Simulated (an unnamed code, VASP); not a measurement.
This is a calculation of AlP for the unnamed code.

input.yaml

```yaml
crystal:
  lattice:
    - [3.9143239191, 0.0, 0.0]
    - [-1.9571619596, 3.3899039526, 0.0]
    - [0.0, 0.0, 6.4248927612]
  atoms:
    - { symbol: P, position: [0.6666666667, 0.3333333333, 0.874931] }
    - { symbol: P, position: [0.3333333333, 0.6666666667, 0.374931] }
    - { symbol: Al, position: [0.6666666667, 0.3333333333, 0.500069] }
    - { symbol: Al, position: [0.3333333333, 0.6666666667, 6.9e-05] }
hamiltonian:
  xc: pbe
  pseudopotentials: { kind: paw }
kpoints:
  mp_grid: { grid: [8, 8, 4] }
scf:
  occupations: { method: fermi_dirac, width: 0.05 }
output:
  forces: true
  stress: true
  eigenvalues: true
```

Potentials or basis: unnamed-code PAW.

Launch:

```sh
$ dft run input.yaml --threads 2 --pin off --max-ram 5120MiB --backend cpu --events-out ev --progress --plain --runs-dir out
```

Translate it to VASP 6.6.1. Potentials there: VASP PAW PBE potentials, release 64 (P, Al).

As run (the cutoff follows the program's own potentials):

Contents of INCAR:

```
PREC     = Accurate       # precision mode
ENCUT    = 520            # plane-wave cutoff, eV
EDIFF    = 1E-7           # SCF threshold, eV
ISMEAR   = -1             # smearing method
SIGMA    = 0.05           # smearing width, eV
LREAL    = False          # projectors in reciprocal space
LASPH    = True           # aspherical terms in the spheres
NELM     = 60             # most SCF steps
ALGO     = Normal         # electronic algorithm
ISIF     = 2              # what is computed and relaxed
LWAVE    = False          # write WAVECAR
LCHARG   = False          # write CHGCAR
GGA      = PE             # functional
NBANDS   = 16             # bands
```

Contents of KPOINTS:

```
regular mesh
0
Gamma
  8 8 4
```

Contents of POSCAR:

```
AlP
1.0
    3.9143239191      0.0000000000      0.0000000000
   -1.9571619596      3.3899039526      0.0000000000
    0.0000000000      0.0000000000      6.4248927612
P Al
2 2
Direct
    0.6666666667      0.3333333333      0.8749310000
    0.3333333333      0.6666666667      0.3749310000
    0.6666666667      0.3333333333      0.5000690000
    0.3333333333      0.6666666667      0.0000690000
```

Potentials or basis: VASP PAW PBE potentials, release 64 (P, Al).

Launch:

```bash
$ cat potpaw_PBE.64/P/POTCAR potpaw_PBE.64/Al/POTCAR > POTCAR
$ mpirun -np 1 vasp_std > vasp.out
```

Both were run:

|  | VASP | unnamed code | unnamed code less VASP |
| --- | --- | --- | --- |
| gap on the k mesh at the Fermi level (eV) | 1.98 | 1.98 | +0.003 |
| least direct gap on the mesh (eV) | 2.28 | 2.29 | +0.003 |
| pressure (GPa) | -1.7 | -1.6 | +0.09 |
| rms of the force components (eV/Å) | 0.003 | 0.003 | -0.0002 |

Atom by atom the forces differ by 0.000 eV/Å (rms over components).

A k mesh can miss the band edges.

How long it took:

- unnamed code: 2.2 s of wall time on 2 threads of an Intel Xeon at 2.7 GHz, started by `dft run input.yaml --threads 2 --pin off --max-ram 5120MiB --backend cpu --events-out ev --progress --plain --runs-dir out`.

Each time is that of a single run on a shared host, so it is rough. A run may also have computed things that aren't shown. The unnamed code was a development build.
